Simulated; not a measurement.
# ZrCo3B2: energy against volume

The task, for ZrCo3B2: follow energy and moments against volume.

Method: DFT PBE, scalar-relativistic, plane waves, PAW.

**1. Starting point**

It takes space group P6/mmm (No. 191, hexagonal). Conventional cell: a = 4.863 Å, b = 4.863 Å, c = 3.043 Å, α = 90.00°, β = 90.00°, γ = 120.00°. Around Zr (site symmetry 6/mmm) lie 6 B at 2.81 Å and 12 Co at 2.87 Å and 2 Zr at 3.04 Å. Co (site symmetry mmm) has 4 B at 2.07 Å as nearest neighbours. B (site symmetry -6m2) has 6 Co at 2.07 Å and 3 Zr at 2.81 Å as nearest neighbours.

Structure file:

```
CELL_PARAMETERS angstrom
4.86300 0.00000 0.00000
-2.43150 4.21148 0.00000
0.00000 0.00000 3.04300
ATOMIC_POSITIONS crystal
Zr 0.00000 0.00000 0.00000
Co 0.50000 0.00000 0.50000
Co 0.50000 0.50000 0.50000
Co 0.00000 0.50000 0.50000
B 0.33333 0.66667 0.00000
B 0.66667 0.33333 0.00000
```

The structure comes from the Crystallography Open Database; it is used as listed.

**2. The base run, which the others are set against**

input.yaml

```yaml
crystal:
  lattice:
    - [4.8629993338, 0.0, 0.0]
    - [-2.4314996669, 4.2114809616, 0.0]
    - [0.0, 0.0, 3.043]
  atoms:
    - { symbol: Zr, position: [0.0, 0.0, 0.0] }
    - { symbol: Co, position: [0.5, 0.0, 0.5] }
    - { symbol: Co, position: [0.5, 0.5, 0.5] }
    - { symbol: Co, position: [0.0, 0.5, 0.5] }
    - { symbol: B, position: [0.3333333333, 0.6666666667, 0.0] }
    - { symbol: B, position: [0.6666666667, 0.3333333333, 0.0] }
basis:
  ecutwfc: 420
kpoints:
  mp_grid: { grid: [12, 12, 12] }
hamiltonian:
  xc: pbe
scf:
  occupations: { method: gaussian, width: 0.1 }
output:
  forces: true
  stress: true
  eigenvalues: true
  populations: true
  write_density: true
  write_potential: true
  elf: true
  volumetric_format: npy
```

It was run beforehand and gave: -3312.9269 eV/atom at zero smearing, pressure -0.98 GPa, largest force 0.000 eV/Å, no gap on the mesh, in 7 SCF cycles and 30 s.

**3. V/V0 = 1.06, start: large parallel starting moments**

input.yaml

```yaml
crystal:
  lattice:
    - [4.9583764761, 0.0, 0.0]
    - [-2.4791882381, 4.2940799899, 0.0]
    - [0.0, 0.0, 3.1026818186]
  atoms:
    - { symbol: Zr, position: [0.0, 0.0, 0.0] }
    - { symbol: Co, position: [0.5, 0.0, 0.5], spin: 4.5 }
    - { symbol: Co, position: [0.5, 0.5, 0.5], spin: 4.5 }
    - { symbol: Co, position: [0.0, 0.5, 0.5], spin: 4.5 }
    - { symbol: B, position: [0.3333333333, 0.6666666667, 0.0] }
    - { symbol: B, position: [0.6666666667, 0.3333333333, 0.0] }
basis:
  ecutwfc: 420
kpoints:
  mp_grid: { grid: [12, 12, 12] }
hamiltonian:
  xc: pbe
scf:
  occupations: { method: gaussian, width: 0.1 }
  lower_state_search: "off"
output:
  forces: true
  stress: true
  eigenvalues: true
  populations: true
magnetization:
  spin_polarized: true
```

Started as:

```sh
$ dft run input.yaml --threads 1 --pin off --max-ram 2560MiB --backend cpu --events-out ev --progress --plain --runs-dir out
```

The log of the run, cut to the lines that bear on the results:

```text
Warning: RAYON_NUM_THREADS=1 ignored (pool sized by the plan → 1); use --threads N
[...]
Pseudopotentials: kind: paw
Pseudopotential: Zr, paw, valence charge 12, recommended cutoff 420 eV (normal), Zr.paw
Pseudopotential: Co, paw, valence charge 17, recommended cutoff 420 eV (normal), Co.paw
Pseudopotential: B, paw, valence charge 3, recommended cutoff 420 eV (normal), B.paw
Functional definition: PBE
[...]
Crystal: 6 atoms, lattice volume = 66.061 Å³
Basis set: ecut = 420 eV, 1301 PW (Γ), exchange–correlation on 72×72×48 points (8 copies of the dense FFT grid, shifted against one another)
Bands: 50, of which v1, the nominal top of the filled ones, is band 35 counted from 1 (34 counted from 0)
Symmetry: 24 space group operations
Space group: P6/mmm (ITA 191), of the structure as read, at distance tolerance 4.0e-5 Å
Magnetic group: BNS 191.233 (UNI 1463), of the structure as read, at distance tolerance 4.0e-5 Å
k-points: 133 of 1728
[...]
Starting moments: Σ|m| = 13.5 μB on 3 of 6 sites
[...]
SCF iter   1: F=—  HF=-19874.159491 eV  |F-HF|=—  |Δ(HF+E_count)|=         —  Δρ=2.67e-1 (↑2.67e-1 ↓7.00e-2)  dr2=2.62e1  dr2_m=1.51e1  M=7.215 μB ∫|m|=7.923 μB  β_m=0.30  ethr=3.10e-3  ⟨swp⟩=6.0  Hψ=45402  notcnv=0  defer=30
[...]
spin=Collinear: Kerker preconditioning applied to the charge; magnetization (m = ρ↑ − ρ↓) channel mixes plain (no charge-response kernel on spin).
[...]
spin-set hold released at iteration 9 (site moments contracting): the magnetisation degrees of freedom join the quasi-Newton model from the next iteration; the mixer history was flushed
[...]
WARN: the starting moments were not kept: the SCF closed with an absolute magnetisation of 1.1e-5 μB, where they sum to 13.5 μB in size (3 sites). That is at most 0.1 of that sum. Measured as dr2_m measures the in/out step, that magnetisation stands 2.5e-11 eV from none, at or under the [...]
SCF converged after 25 iterations
Magnetization: -0.0000 μB (34.5000 up, 34.5000 down)
Absolute magnetization: 0.0000 μB (∫|ρ↑−ρ↓|, with the PAW one-centre terms)
Spin contamination: 0.0000 ħ² per cell (⟨S²⟩ above its minimum at these occupations)
Per-site moments (μB) at R_I (Å): [(-5.227553851667338e-6, 1.1808719972128423), (-2.1881941672836394e-7, 0.870702402504303), (-2.1881941696198058e-7, 0.8707024025043031), (-2.1881941675867835e-7, 0.8707024025043028), (-2.9208545993646423e-7, 0.870702402504303), (-2.9208545992353083e-7, [...]
Free energy (F): -19877.393024 eV
[...]
E sigma→0 (E₀):  -19877.384640 eV
Entropy (-TS):   -0.016768 eV (-2.795 meV/atom)
Fermi energy:    16.318496 eV
[...]
--- Forces (eV/Å), atoms counted from 1 ---
  atom   1  Zr    -0.00000000     0.00000000     0.00000000
  atom   2  Co     0.00000000    -0.00000000    -0.00000000
  atom   3  Co     0.00000000     0.00000000    -0.00000000
  atom   4  Co     0.00000000     0.00000000     0.00000000
  atom   5  B     -0.00000000    -0.00000000     0.00000000
  atom   6  B      0.00000000     0.00000000    -0.00000000
[...]
--- Stress (GPa, compression-positive) ---
      -13.612516      -0.000000      -0.000000
       -0.000000     -13.612516      -0.000000
       -0.000000      -0.000000     -13.078992
  P = ⅓ Tr σ = -13.4347 GPa (-134.347 kbar)
--- Band table (eV; the first three rows and the last of 266) ---
[...]
--- Löwdin populations: 6 sites ---
  site symbol       q [e]    m [muB]
     0     Zr     11.5349    -0.0000
     1     Co     16.4375    -0.0000
     2     Co     16.4375    -0.0000
     3     Co     16.4375    -0.0000
     4      B      3.8443    -0.0000
     5      B      3.8443    -0.0000
  spilling = 0.006723 (of n_electrons = 69.000000)
```

Wall time 2.2 min (1 thread of Arm Neoverse V1, shared host); peak memory 0.79 GiB.

This run gives -3312.8974 eV/atom at zero smearing, pressure -13.43 GPa and no gap on the mesh. The moments have vanished. The log warns that the starting moments were lost.

**4. V/V0 = 1.12, start: large parallel starting moments**

Changes to input.yaml since step 3:

```diff
@@ -2,5 +2,5 @@
   lattice:
-    - [4.9583764761, 0.0, 0.0]
-    - [-2.4791882381, 4.2940799899, 0.0]
-    - [0.0, 0.0, 3.1026818186]
+    - [5.0502190716, 0.0, 0.0]
+    - [-2.5251095358, 4.3736180107, 0.0]
+    - [0.0, 0.0, 3.1601519104]
   atoms:
@@ -26,2 +26,6 @@
   populations: true
+  write_density: true
+  write_potential: true
+  elf: true
+  volumetric_format: npy
 magnetization:
```

Started as:

```sh
$ dft run input.yaml --threads 1 --pin off --max-ram 2560MiB --backend cpu --events-out ev --progress --plain --runs-dir out
```

The log of the run, cut to the lines that bear on the results:

```text
Warning: RAYON_NUM_THREADS=1 ignored (pool sized by the plan → 1); use --threads N
[...]
[... 5 set-up lines as earlier in the session ...]
[...]
Crystal: 6 atoms, lattice volume = 69.801 Å³
Basis set: ecut = 420 eV, 1361 PW (Γ), exchange–correlation on 72×72×48 points (8 copies of the dense FFT grid, shifted against one another)
Bands: 50, of which v1, the nominal top of the filled ones, is band 35 counted from 1 (34 counted from 0)
[... 1 set-up line as earlier in the session ...]
Space group: P6/mmm (ITA 191), of the structure as read, at distance tolerance 4.1e-5 Å
Magnetic group: BNS 191.233 (UNI 1463), of the structure as read, at distance tolerance 4.1e-5 Å
k-points: 133 of 1728
[...]
Starting moments: Σ|m| = 13.5 μB on 3 of 6 sites
[...]
WARN: the starting moments were not kept: the SCF closed with an absolute magnetisation of 1.7e-5 μB, where they sum to 13.5 μB in size (3 sites). That is at most 0.1 of that sum. Measured as dr2_m measures the in/out step, that magnetisation stands 9.6e-11 eV from none, at or under the [...]
Free energy (F): -19876.968107 eV
[...]
E sigma→0 (E₀):  -19876.959067 eV
Entropy (-TS):   -0.018080 eV (-3.013 meV/atom)
Fermi energy:    15.270738 eV
[...]
--- Forces (eV/Å), atoms counted from 1 ---
  atom   1  Zr     0.00000000    -0.00000000     0.00000000
  atom   2  Co     0.00000000     0.00000000     0.00000000
  atom   3  Co    -0.00000000     0.00000000     0.00000000
  atom   4  Co     0.00000000     0.00000000     0.00000000
  atom   5  B      0.00000000    -0.00000000     0.00000000
  atom   6  B      0.00000000     0.00000000     0.00000000
[...]
--- Stress (GPa, compression-positive) ---
      -22.555211       0.000000       0.000000
       -0.000000     -22.555211       0.000000
        0.000000       0.000000     -22.362393
  P = ⅓ Tr σ = -22.4909 GPa (-224.909 kbar)
--- Band table (eV; the first three rows and the last of 266) ---
[...]
--- Löwdin populations: 6 sites ---
  site symbol       q [e]    m [muB]
     0     Zr     11.5080     0.0000
     1     Co     16.4388    -0.0000
     2     Co     16.4388    -0.0000
     3     Co     16.4388    -0.0000
     4      B      3.8488    -0.0000
     5      B      3.8488    -0.0000
  spilling = 0.006928 (of n_electrons = 69.000000)
```

It took 2.8 min on 1 thread of Arm Neoverse V1, shared host; peak memory 0.81 GiB.

Site by site:

```csv
atom,Löwdin electrons
Zr1,11.51
Co2,16.44
Co3,16.44
Co4,16.44
B5,3.85
B6,3.85
```

The Löwdin counts miss 0.48 of the 69 electrons, which the atomic orbitals do not span, so they are no charges.

Density in a lattice plane of the grid's cell (edges 5.05 and 5.05 Å, at 0.000 of the third edge), which holds Zr and B.

Values in e/Å³, 12 rows by 12 columns:
```
3.99 2.03 0.35 0.17 0.22 0.28 0.28 0.22 0.17 0.34 1.99 4.00
1.27 0.35 0.18 0.25 0.40 0.49 0.40 0.25 0.18 0.33 1.19 1.99
0.21 0.17 0.25 0.46 0.56 0.59 0.46 0.25 0.17 0.20 0.33 0.34
0.17 0.22 0.40 0.56 0.30 0.58 0.40 0.22 0.17 0.17 0.18 0.17
0.20 0.28 0.49 0.59 0.58 0.49 0.28 0.21 0.22 0.25 0.25 0.22
0.21 0.28 0.40 0.46 0.40 0.28 0.21 0.28 0.40 0.46 0.40 0.28
0.20 0.22 0.25 0.25 0.22 0.21 0.28 0.49 0.58 0.59 0.49 0.28
0.17 0.17 0.18 0.17 0.17 0.22 0.40 0.58 0.30 0.56 0.40 0.22
0.21 0.34 0.33 0.20 0.17 0.25 0.46 0.59 0.56 0.46 0.25 0.17
1.27 1.99 1.19 0.33 0.18 0.25 0.40 0.49 0.40 0.25 0.18 0.35
3.99 4.00 1.99 0.34 0.17 0.22 0.28 0.28 0.22 0.17 0.35 2.03
2.66 3.99 1.27 0.21 0.17 0.20 0.21 0.20 0.17 0.21 1.27 3.99
```
Columns run along the first of these edges and rows up along the second, over one cell in 12 and 12 even steps from the bottom left corner. Atoms in the plane (fractional): Zr at (0.00, 0.00), B at (0.33, 0.67), B at (0.67, 0.33).

ELF in the same plane.

Values, 12 rows by 12 columns:
```
0.67 0.74 0.18 0.19 0.40 0.47 0.47 0.40 0.19 0.17 0.75 0.69
0.61 0.18 0.18 0.49 0.61 0.60 0.62 0.50 0.18 0.16 0.61 0.75
0.10 0.19 0.49 0.57 0.24 0.25 0.61 0.50 0.19 0.09 0.16 0.17
0.23 0.40 0.61 0.24 0.01 0.25 0.62 0.40 0.24 0.19 0.18 0.19
0.31 0.47 0.60 0.25 0.25 0.60 0.47 0.32 0.40 0.50 0.50 0.40
0.32 0.47 0.62 0.61 0.62 0.47 0.32 0.47 0.62 0.61 0.62 0.47
0.31 0.40 0.50 0.50 0.40 0.32 0.47 0.60 0.25 0.25 0.60 0.47
0.23 0.19 0.18 0.19 0.24 0.40 0.62 0.25 0.01 0.24 0.61 0.40
0.10 0.17 0.16 0.09 0.19 0.50 0.61 0.25 0.24 0.57 0.49 0.19
0.61 0.75 0.61 0.16 0.18 0.50 0.62 0.60 0.61 0.49 0.18 0.18
0.67 0.69 0.75 0.17 0.19 0.40 0.47 0.47 0.40 0.19 0.18 0.74
0.00 0.67 0.61 0.10 0.23 0.31 0.32 0.31 0.23 0.10 0.61 0.67
```
Columns run along the first of these edges and rows up along the second, over one cell in 12 and 12 even steps from the bottom left corner. Atoms in the plane (fractional): Zr at (0.00, 0.00), B at (0.33, 0.67), B at (0.67, 0.33).

Both are smooth fields of the valence electrons: close to the nuclei they are not physical.

Outside the cores ELF peaks at 0.70 on the B–Co line, 0.7 Å from B; 0.70 beside B, off the lines to its neighbours, 0.8 Å from B.

Read-out: -3312.8265 eV/atom at zero smearing, pressure -22.49 GPa and no gap on the mesh. The moments have vanished. The log warns that the starting moments were lost.

**5. V/V0 = 1.2, start: large parallel starting moments**

Changes to input.yaml since step 4:

```diff
@@ -2,5 +2,5 @@
   lattice:
-    - [5.0502190716, 0.0, 0.0]
-    - [-2.5251095358, 4.3736180107, 0.0]
-    - [0.0, 0.0, 3.1601519104]
+    - [5.167707914, 0.0, 0.0]
+    - [-2.583853957, 4.4753663328, 0.0]
+    - [0.0, 0.0, 3.233670026]
   atoms:
@@ -26,6 +26,2 @@
   populations: true
-  write_density: true
-  write_potential: true
-  elf: true
-  volumetric_format: npy
 magnetization:
```

Started as:

```sh
$ dft run input.yaml --threads 1 --pin off --max-ram 2560MiB --backend cpu --events-out ev --progress --plain --runs-dir out
```

The log of the run, cut to the lines that bear on the results:

```text
Warning: RAYON_NUM_THREADS=1 ignored (pool sized by the plan → 1); use --threads N
[...]
[... 5 set-up lines as earlier in the session ...]
[...]
Crystal: 6 atoms, lattice volume = 74.786 Å³
Basis set: ecut = 420 eV, 1457 PW (Γ), exchange–correlation on 72×72×48 points (8 copies of the dense FFT grid, shifted against one another)
Bands: 50, of which v1, the nominal top of the filled ones, is band 35 counted from 1 (34 counted from 0)
[... 1 set-up line as earlier in the session ...]
Space group: P6/mmm (ITA 191), of the structure as read, at distance tolerance 4.2e-5 Å
Magnetic group: BNS 191.233 (UNI 1463), of the structure as read, at distance tolerance 4.2e-5 Å
k-points: 133 of 1728
[...]
Starting moments: Σ|m| = 13.5 μB on 3 of 6 sites
[...]
WARN: the starting moments were not kept: the SCF closed with an absolute magnetisation of 2.2e-5 μB, where they sum to 13.5 μB in size (3 sites). That is at most 0.1 of that sum. Measured as dr2_m measures the in/out step, that magnetisation stands 2.2e-10 eV from none, at or under the [...]
Free energy (F): -19876.129884 eV
[...]
E sigma→0 (E₀):  -19876.119976 eV
Entropy (-TS):   -0.019816 eV (-3.303 meV/atom)
Fermi energy:    14.029401 eV
[...]
--- Forces (eV/Å), atoms counted from 1 ---
  atom   1  Zr     0.00000000    -0.00000000     0.00000000
  atom   2  Co     0.00000000     0.00000000    -0.00000000
  atom   3  Co     0.00000000    -0.00000000    -0.00000000
  atom   4  Co     0.00000000     0.00000000     0.00000000
  atom   5  B      0.00000000     0.00000000     0.00000000
  atom   6  B     -0.00000000    -0.00000000    -0.00000000
[...]
--- Stress (GPa, compression-positive) ---
      -30.629439       0.000000      -0.000000
        0.000000     -30.629439      -0.000000
       -0.000000      -0.000000     -31.039258
  P = ⅓ Tr σ = -30.7660 GPa (-307.660 kbar)
--- Band table (eV; the first three rows and the last of 266) ---
[...]
--- Löwdin populations: 6 sites ---
  site symbol       q [e]    m [muB]
     0     Zr     11.4780     0.0000
     1     Co     16.4408    -0.0000
     2     Co     16.4408    -0.0000
     3     Co     16.4408    -0.0000
     4      B      3.8523    -0.0000
     5      B      3.8523    -0.0000
  spilling = 0.007174 (of n_electrons = 69.000000)
```

Run time: 2.4 min. Hardware: 1 thread of Arm Neoverse V1, shared host; peak memory 0.84 GiB.

This run gives -3312.6867 eV/atom at zero smearing, pressure -30.77 GPa and no gap on the mesh. The moments have vanished. The log warns that the starting moments were lost.

**6. V/V0 = 1.3, start: large parallel starting moments**

Changes to input.yaml since step 5:

```diff
@@ -2,5 +2,5 @@
   lattice:
-    - [5.167707914, 0.0, 0.0]
-    - [-2.583853957, 4.4753663328, 0.0]
-    - [0.0, 0.0, 3.233670026]
+    - [5.3074428632, 0.0, 0.0]
+    - [-2.6537214316, 4.5963803487, 0.0]
+    - [0.0, 0.0, 3.3211085432]
   atoms:
```

Started as:

```sh
$ dft run input.yaml --threads 1 --pin off --max-ram 2560MiB --backend cpu --events-out ev --progress --plain --runs-dir out
```

The log of the run, cut to the lines that bear on the results:

```text
Warning: RAYON_NUM_THREADS=1 ignored (pool sized by the plan → 1); use --threads N
[...]
[... 5 set-up lines as earlier in the session ...]
[...]
Crystal: 6 atoms, lattice volume = 81.019 Å³
Basis set: ecut = 420 eV, 1601 PW (Γ), exchange–correlation on 72×72×48 points (8 copies of the dense FFT grid, shifted against one another)
Bands: 50, of which v1, the nominal top of the filled ones, is band 35 counted from 1 (34 counted from 0)
[... 1 set-up line as earlier in the session ...]
Space group: P6/mmm (ITA 191), of the structure as read, at distance tolerance 4.3e-5 Å
Magnetic group: BNS 191.233 (UNI 1463), of the structure as read, at distance tolerance 4.3e-5 Å
k-points: 133 of 1728
[...]
Starting moments: Σ|m| = 13.5 μB on 3 of 6 sites
[...]
WARN: the starting moments were not kept: the SCF closed with an absolute magnetisation of 7.4e-5 μB, where they sum to 13.5 μB in size (3 sites). That is at most 0.1 of that sum. Measured as dr2_m measures the in/out step, that magnetisation stands 8.3e-10 eV from none, at or under the [...]
Free energy (F): -19874.801039 eV
[...]
E sigma→0 (E₀):  -19874.790142 eV
Entropy (-TS):   -0.021794 eV (-3.632 meV/atom)
Fermi energy:    12.683522 eV
[...]
--- Forces (eV/Å), atoms counted from 1 ---
  atom   1  Zr     0.00000000     0.00000000     0.00000000
  atom   2  Co     0.00000000     0.00000000     0.00000000
  atom   3  Co     0.00000000     0.00000000     0.00000000
  atom   4  Co     0.00000000     0.00000000     0.00000000
  atom   5  B      0.00000000     0.00000000     0.00000000
  atom   6  B      0.00000000    -0.00000000     0.00000000
[...]
--- Stress (GPa, compression-positive) ---
      -36.525469       0.000000       0.000000
        0.000000     -36.525469       0.000000
        0.000000       0.000000     -37.738795
  P = ⅓ Tr σ = -36.9299 GPa (-369.299 kbar)
--- Band table (eV; the first three rows and the last of 266) ---
[...]
--- Löwdin populations: 6 sites ---
  site symbol       q [e]    m [muB]
     0     Zr     11.4487     0.0001
     1     Co     16.4436     0.0000
     2     Co     16.4436     0.0000
     3     Co     16.4436     0.0000
     4      B      3.8537    -0.0000
     5      B      3.8537    -0.0000
  spilling = 0.007435 (of n_electrons = 69.000000)
```

It took 3.2 min on 1 thread of Arm Neoverse V1, shared host; peak memory 0.88 GiB.

Result: -3312.4650 eV/atom at zero smearing, pressure -36.93 GPa and no gap on the mesh. The moments have vanished. The log warns that the starting moments were lost.

**7. What the volume changes**

The cell is scaled evenly at fixed fractional positions; V0 is the volume of the base cell. Start: large parallel starting moments.

```csv
V/V0,energy above the lowest (meV/atom),pressure (GPa)
1.06,0.00,-13.4
1.12,70.9,-22.5
1.20,211,-30.8
1.30,432,-36.9
```

**8. What came out**

| quantity | value |
| --- | --- |
| lowest point, start “large parallel starting moments” | V/V0 = 1.06 |

What this shows: For the start “large parallel starting moments” the lowest point lies at V/V0 = 1.06, the smallest volume tried; all points are expanded cells, and the minimum lies below them. From this start no run keeps a moment; that shows where this start leads, and other orders were not tried at these volumes.
